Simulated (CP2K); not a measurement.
# AgPd (R-3m) in CP2K: a series of runs, part 2 of 2

CP2K 2026.2. Earlier steps stand in the parts before.

## 4. Single point, PBEsol+D3(BJ)+ATM

The input, agpd_scf.inp:

```
&GLOBAL
  PROJECT agpd_scf
  RUN_TYPE ENERGY_FORCE
  PRINT_LEVEL LOW
&END GLOBAL
&FORCE_EVAL
  METHOD QS
  STRESS_TENSOR ANALYTICAL
  &DFT
    BASIS_SET_FILE_NAME BASIS_MOLOPT_UZH
    POTENTIAL_FILE_NAME POTENTIAL_UZH
    &MGRID
      CUTOFF 500
      REL_CUTOFF 60
      NGRIDS 5
    &END MGRID
    &QS
      METHOD GPW
      EPS_DEFAULT 1.0E-9
    &END QS
    &KPOINTS
      SCHEME MONKHORST-PACK 11 11 11
      GAMMA_CENTERED T
      SYMMETRY T
      SYMMETRY_BACKEND SPGLIB
    &END KPOINTS
    &SCF
      SCF_GUESS ATOMIC
      EPS_SCF 1.0E-6
      MAX_SCF 100
      ADDED_MOS 16
      CHOLESKY OFF
      EPS_EIGVAL 1.0E-7
      &DIAGONALIZATION ON
        ALGORITHM STANDARD
      &END DIAGONALIZATION
      &MIXING ON
        METHOD BROYDEN_MIXING
        ALPHA 0.4
        BETA 1.5
        NBUFFER 8
      &END MIXING
      &SMEAR ON
        METHOD FERMI_DIRAC
        ELECTRONIC_TEMPERATURE [K] 580.226
      &END SMEAR
    &END SCF
    &XC
      &XC_FUNCTIONAL
        &GGA_X_PBE_SOL
        &END GGA_X_PBE_SOL
        &GGA_C_PBE_SOL
        &END GGA_C_PBE_SOL
      &END XC_FUNCTIONAL
      &VDW_POTENTIAL
        POTENTIAL_TYPE PAIR_POTENTIAL
        &PAIR_POTENTIAL
          TYPE DFTD3(BJ)
          REFERENCE_FUNCTIONAL PBEsol
          PARAMETER_FILE_NAME dftd3.dat
          R_CUTOFF 20
          CALCULATE_C9_TERM T
          REFERENCE_C9_TERM T
        &END PAIR_POTENTIAL
      &END VDW_POTENTIAL
    &END XC
    &PRINT
      &KPOINTS ON
      &END KPOINTS
      &MULLIKEN ON
      &END MULLIKEN
      &MO ON
        ENERGIES T
        OCCUPATION_NUMBERS T
        &EACH
          QS_SCF 0
        &END EACH
        ADD_LAST NUMERIC
      &END MO
      &LOWDIN ON
      &END LOWDIN
      &HIRSHFELD ON
        SHAPE_FUNCTION DENSITY
      &END HIRSHFELD
    &END PRINT
  &END DFT
  &SUBSYS
    &CELL
      A 4.9127751210 0.0000000000 0.0000000000
      B 4.1011839258 2.7047457915 0.0000000000
      C 4.1011839258 1.2306090926 2.4085786385
      PERIODIC XYZ
    &END CELL
    &COORD
      Ag  0.0000000000 0.0000000000 0.0000000000
      Pd  6.5575714863 1.9676774421 1.2042893192
    &END COORD
    &KIND Ag
      BASIS_SET TZVP-MOLOPT-PBE-GTH-q11
      POTENTIAL GTH-PBE-q11
    &END KIND
    &KIND Pd
      BASIS_SET TZVP-MOLOPT-PBE-GTH-q18
      POTENTIAL GTH-PBE-q18
    &END KIND
    &PRINT
      &ATOMIC_COORDINATES ON
      &END ATOMIC_COORDINATES
      &CELL ON
      &END CELL
      &SYMMETRY ON
      &END SYMMETRY
    &END PRINT
  &END SUBSYS
  &PRINT
    &FORCES ON
    &END FORCES
    &STRESS_TENSOR ON
    &END STRESS_TENSOR
  &END PRINT
&END FORCE_EVAL
```

Potentials or basis: POTENTIAL_UZH Ag GTH-PBE-q11, Pd GTH-PBE-q18; TZVP-MOLOPT-PBE-GTH basis.

The run is started by

```sh
> OMP_NUM_THREADS=1 cp2k.psmp -i agpd_scf.inp -o agpd_scf.out
```

agpd_scf.out:

```text

 CP2K| version string:                                       CP2K version 2026.2
 CP2K| Input file name                                              agpd_scf.inp

 GLOBAL| Force Environment number                                              1
 GLOBAL| Basis set file name                                    BASIS_MOLOPT_UZH
 GLOBAL| Potential file name                                       POTENTIAL_UZH
 GLOBAL| MM Potential file name                                     MM_POTENTIAL
 GLOBAL| Coordinate file name                                      __STD_INPUT__
 GLOBAL| Method name                                                        CP2K
 GLOBAL| Project name                                                   agpd_scf
 GLOBAL| Run type                                                   ENERGY_FORCE
 GLOBAL| FFT library                                                       FFTW3
[... 8 lines left out ...]
 GLOBAL| CPU model name                                                  UNKNOWN

 CELL| Volume [angstrom^3]:                                            32.004730
 CELL| Vector a [angstrom]:       4.913     0.000     0.000   |a| =     4.912775
 CELL| Vector b [angstrom]:       4.101     2.705     0.000   |b| =     4.912775
 CELL| Vector c [angstrom]:       4.101     1.231     2.409   |c| =     4.912775
 CELL| Angle (b,c), alpha [degree]:                                    33.404997
 CELL| Angle (a,c), beta  [degree]:                                    33.404997
 CELL| Angle (a,b), gamma [degree]:                                    33.404997
 CELL| Numerically orthorhombic:                                              NO
 CELL| Periodicity                                                           XYZ

 CELL_REF| Volume [angstrom^3]:                                        32.004730
 CELL_REF| Vector a [angstrom     4.913     0.000     0.000   |a| =     4.912775
[... 697 lines left out ...]
 !-----------------------------------------------------------------------------!

 !-----------------------------------------------------------------------------!
                           Hirshfeld Charges

  #Atom  Element  Kind  Ref Charge     Population                    Net charge
      1       Ag     1      11.000         11.080                        -0.080
      2       Pd     2      18.000         17.920                         0.080

  Total Charge                                                           -0.000
 !-----------------------------------------------------------------------------!

 LOWDIN POPULATION ANALYSIS

 #  Atom  Element  Kind  Atomic population                           Net charge
       1     Ag       1         11.145500                             -0.145500
       2     Pd       2         17.854500                              0.145500
 # Total charge                             29.000000                  0.000000

 ENERGY| Total FORCE_EVAL ( QS ) energy [hartree]           -163.623879210612756

 FORCES| Atomic forces [hartree/bohr]
 FORCES|   Atom     x               y               z               |f|
 FORCES|      1 -2.41750786E-06  8.12255063E-07 -1.22960220E-06   2.83125839E-06
 FORCES|      2  2.41750809E-06 -8.12283432E-07  1.22963058E-06   2.83127906E-06
 FORCES| Sum     2.35572603E-13 -2.83682099E-11  2.83850116E-11
 FORCES| Total atomic force                                       4.01312810E-11

 STRESS| Analytical stress tensor [bar]
 STRESS|                        x                   y                   z
 STRESS|      x       -8.49700212164E+04   7.73659706214E+02   4.82225323506E+02
 STRESS|      y        7.73659706214E+02  -8.73430802187E+04   1.40545410487E+02
 STRESS|      z        4.82225323506E+02   1.40545410487E+02  -8.74843249343E+04
 STRESS| 1/3 Trace                                            -8.65991421231E+04
 STRESS| Determinant                                          -6.49194254669E+14

 STRESS| Eigenvectors and eigenvalues of the analytical stress tensor [bar]
 STRESS|                        1                   2                   3
 STRESS| Eigenvalues  -8.75758273434E+04  -8.75705672395E+04  -8.46510317864E+04
 STRESS|      x          -0.316786087536     -0.093413631823      0.943885834269
 STRESS|      y           0.619076004639      0.733577182437      0.280373711123
 STRESS|      z           0.718603837468     -0.673155562109      0.174556907562
```

Run time: 4.5 min. Hardware: 1 thread of Arm Neoverse V1, shared host; peak memory 0.61 GiB.

Results:

- Free energy: -4452.4322 eV
- Pressure: -8.7 GPa
- Band gap on the k mesh: none (metal or under the smearing width)
- Mulliken charges: Ag +0.12; Pd -0.12 e
- Hirshfeld charges: Ag -0.08; Pd +0.08 e

Stress tensor (GPa, compression positive):
```
-8.50  0.08  0.05
 0.08 -8.73  0.01
 0.05  0.01 -8.75
```

Caveat: Mulliken charges move with the basis; the potentials were made for another functional, which shifts forces and pressure; the basis of atomic orbitals isn't converged, which shifts pressures, moduli and gaps; pairwise dispersion overbinds metals, which lowers pressure and volume.

## 5. Summary

| level | cutoff radius of the dispersion sum (A) | cutoff of the non-local correlation (Ry) | gap on the mesh (eV) | pressure (GPa) |
| --- | --- | --- | --- | --- |
| PBEsol+D4 | 20 | - | none | -6.6 |
| PBEsol+rVV10 | - | 150 Ry | none | -4.6 |
| PBEsol+D3(BJ)+ATM | 20 | - | none | -8.7 |

Alike in all rows: task single point; potentials or basis POTENTIAL_UZH Ag GTH-PBE-q11, Pd GTH-PBE-q18; TZVP-MOLOPT-PBE-GTH basis; no spin polarisation; cell as given; k mesh 11 × 11 × 11; smearing fermi-dirac 0.05 eV.

Caveats: the potentials were made for another functional, which shifts forces and pressure; the basis of atomic orbitals isn't converged, which shifts pressures, moduli and gaps; pairwise dispersion overbinds metals, which lowers pressure and volume.

Total energies depend on the potentials used, so only differences within one code and one set of settings carry meaning.
